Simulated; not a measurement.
## Band structure of MgAu

```xyz
2
Lattice="3.2590 0.0000 0.0000 0.0000 3.2590 0.0000 0.0000 0.0000 3.2590" Properties=species:S:1:pos:R:3 pbc="T T T"
Mg    1.6295    1.6295    1.6295
Au    0.0000    0.0000    0.0000
```

Atoms are numbered in the order listed.

The cell is COD entry 9008804, as deposited and not checked against the literature; nothing was relaxed.

No spin–orbit coupling, which matters for the heavy atoms here.

Theory: DFT, r2SCAN, all-electron LAPW, scalar-relativistic.

Numerical set-up: a Γ-centred 11×11×11 k mesh, Fermi–Dirac smearing of 0.05 eV, basis error target 1 meV/atom, no spin polarisation.

Points in fractions of the reciprocal vectors of this cell: Γ (0, 0, 0), X (0, 0.5, 0), M (0.5, 0.5, 0), R (0.5, 0.5, 0.5). The path joins them by straight lines in the order Γ–X–M–Γ–R–X–R–M; legs that retrace an earlier one aren't tabulated. Energies are in eV from the Fermi level.

Question: Metal or insulator at this level of theory?

Answer: No gap opens: metallic or semimetallic.

Question: Tabulate bands 18 to 24, counted from the lowest band of the run, along the path.

Answer: 
| k (1/Å) | point | band 18 | band 19 | band 20 | band 21 | band 22 | band 23 | band 24 |
| --- | --- | --- | --- | --- | --- | --- | --- | --- |
| 0.00 | Γ | -6.15 | -4.29 | -4.29 | -4.29 | 5.77 | 5.77 | 5.77 |
| 0.19 |  | -6.07 | -4.37 | -4.37 | -4.29 | 4.45 | 6.00 | 6.00 |
| 0.39 |  | -5.84 | -4.57 | -4.57 | -4.26 | 2.25 | 6.64 | 6.64 |
| 0.58 |  | -5.46 | -4.79 | -4.79 | -4.24 | 0.11 | 7.54 | 7.54 |
| 0.77 |  | -4.97 | -4.97 | -4.90 | -4.21 | -1.73 | 8.04 | 8.49 |
| 0.96 | X | -5.03 | -5.03 | -4.40 | -4.20 | -2.72 | 7.90 | 8.99 |
| 1.16 |  | -5.44 | -5.02 | -4.28 | -3.90 | -2.70 | 7.63 | 7.69 |
| 1.35 |  | -5.49 | -4.99 | -4.47 | -3.14 | -2.66 | 5.33 | 6.92 |
| 1.54 |  | -4.96 | -4.84 | -4.69 | -2.55 | -2.35 | 3.00 | 5.82 |
| 1.74 |  | -4.93 | -4.86 | -3.94 | -2.21 | -1.69 | 0.86 | 4.86 |
| 1.93 | M | -4.92 | -4.92 | -3.53 | -1.42 | -1.42 | -0.63 | 4.47 |
| 2.20 |  | -4.87 | -4.86 | -4.10 | -3.36 | -0.61 | 1.04 | 5.33 |
| 2.47 |  | -4.95 | -4.83 | -4.74 | -4.71 | 0.92 | 2.18 | 7.57 |
| 2.75 |  | -5.61 | -4.87 | -4.55 | -4.52 | 2.72 | 3.22 | 7.54 |
| 3.02 |  | -6.01 | -4.46 | -4.37 | -4.36 | 4.60 | 4.69 | 6.23 |
| 3.29 | Γ | -6.15 | -4.29 | -4.29 | -4.29 | 5.77 | 5.77 | 5.77 |
| 3.63 |  | -5.99 | -4.46 | -4.44 | -4.44 | 4.81 | 4.81 | 4.92 |
| 3.96 |  | -5.54 | -4.84 | -4.84 | -4.80 | 3.55 | 3.55 | 4.05 |
| 4.29 |  | -5.58 | -4.66 | -4.66 | -4.17 | 2.75 | 2.75 | 3.88 |
| 4.63 |  | -6.07 | -3.88 | -3.88 | -1.26 | 2.26 | 2.26 | 4.08 |
| 4.96 | R | -6.26 | -3.49 | -3.49 | 2.03 | 2.03 | 2.03 | 2.74 |
| 5.23 |  | -6.08 | -3.87 | -3.66 | -0.29 | 1.17 | 2.75 | 4.46 |
| 5.51 |  | -5.66 | -4.61 | -4.39 | -1.97 | -0.49 | 4.43 | 5.21 |
| 5.78 |  | -5.49 | -5.28 | -4.74 | -2.53 | -2.13 | 6.11 | 6.46 |
| 6.05 |  | -5.57 | -5.16 | -4.36 | -3.53 | -2.68 | 7.59 | 7.63 |
| 6.32 | X | -5.03 | -5.03 | -4.40 | -4.20 | -2.72 | 7.90 | 8.99 |
| 7.69 | R | -6.26 | -3.49 | -3.49 | 2.03 | 2.03 | 2.03 | 2.74 |
| 7.88 |  | -6.17 | -3.77 | -3.49 | 0.85 | 1.59 | 1.59 | 4.57 |
| 8.07 |  | -5.90 | -4.47 | -3.50 | 0.02 | 0.66 | 0.66 | 4.94 |
| 8.27 |  | -5.51 | -5.24 | -3.52 | -0.39 | -0.32 | -0.32 | 4.68 |
| 8.46 |  | -5.11 | -5.11 | -3.53 | -1.10 | -1.10 | -0.57 | 4.52 |
| 8.65 | M | -4.92 | -4.92 | -3.53 | -1.42 | -1.42 | -0.63 | 4.47 |

Cost: the run behind this (2 atoms in its input) took 15 s of wall time on one thread (processor not recorded). The program was a development build.
